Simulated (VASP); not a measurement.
WO3:

```
W O
1.0
     5.30310    0.00000    0.00000
     0.00000    5.30310    0.00000
     0.00000    0.00000    3.93480
W O
2 6
Direct
  0.00000 0.50000 0.06640
  0.50000 0.00000 0.93360
  0.00000 0.50000 0.50600
  0.50000 0.00000 0.49400
  0.25000 0.25000 0.00000
  0.75000 0.25000 0.00000
  0.75000 0.75000 0.00000
  0.25000 0.75000 0.00000
```

```yaml
Program: VASP 6.6.1
Task: relaxation of cell and atoms
Functional: PBEsol
Dispersion: D4
Potentials_or_basis: VASP PAW PBE potentials, release 64 (W_sv, O)
Cutoff: 600 eV
k_mesh: 5 × 5 × 7
Occupations: fermi-dirac, width 0.05 eV
Spin: no spin polarisation
```

At the start: pressure 3.1 GPa; volume 13.83 Å³/atom.

**Question.** How do energy, volume and symmetry change on relaxing?

**Answer.** Over 19 steps the energy falls by 7.3 meV/atom; space group P4/nmm (No. 129, to 0.05 Å).

The path:
| step | energy change (eV) | largest force (eV/Å) | pressure (GPa) | volume (Å³) |
| --- | --- | --- | --- | --- |
| 1 | 0.0000 | 1.3985 | 3.14 | 110.66 |
| 2 | 0.4531 | 2.4563 | -9.83 | 115.05 |
| 3 | -0.0421 | 0.0798 | -0.31 | 111.52 |
| 4 | -0.0424 | 0.1551 | -0.11 | 111.46 |
| 5 | -0.0424 | 0.1754 | -0.03 | 111.45 |
| 6 | -0.0517 | 0.1717 | -1.01 | 111.54 |
| 7 | -0.0520 | 0.1977 | -1.20 | 111.56 |
| 8 | -0.0573 | 0.0829 | -0.40 | 110.88 |
| 9 | -0.0577 | 0.0449 | -0.09 | 110.63 |
| 10 | -0.0578 | 0.0319 | 0.02 | 110.61 |
| 11 | -0.0579 | 0.0239 | 0.09 | 110.60 |
| 12 | -0.0580 | 0.0294 | 0.04 | 110.66 |
| 13 | -0.0580 | 0.0370 | -0.17 | 110.78 |
| 14 | -0.0580 | 0.0338 | -0.13 | 110.74 |
| 15 | -0.0581 | 0.0189 | -0.07 | 110.72 |
| 16 | -0.0581 | 0.0158 | -0.02 | 110.70 |
| 17 | -0.0582 | 0.0177 | 0.00 | 110.68 |
| 18 | -0.0582 | 0.0222 | 0.03 | 110.65 |
| 19 | -0.0582 | 0.0045 | -0.03 | 110.66 |

Final structure:
```
W O
1.0
     5.32839    0.00000    0.00000
     0.00000    5.32839    0.00000
     0.00000    0.00000    3.89748
W O
2 6
Direct
  0.00000 0.50000 0.05850
  0.50000 0.00000 0.94150
  0.00000 0.50000 0.51336
  0.50000 0.00000 0.48664
  0.25000 0.25000 0.00000
  0.75000 0.25000 0.00000
  0.75000 0.75000 0.00000
  0.25000 0.75000 0.00000
```

Caveat: the PAW data sets were made with another functional, which shifts forces and pressure a little.

The PBEsol+D4 cell relaxation behind this (8 atoms in its input) needed 7.7 min on one MPI rank of Intel Xeon 6975P-C (Granite Rapids). Launch command: `mpirun -np 1 vasp_std > vasp.out`. The host was shared, so the time is rough.
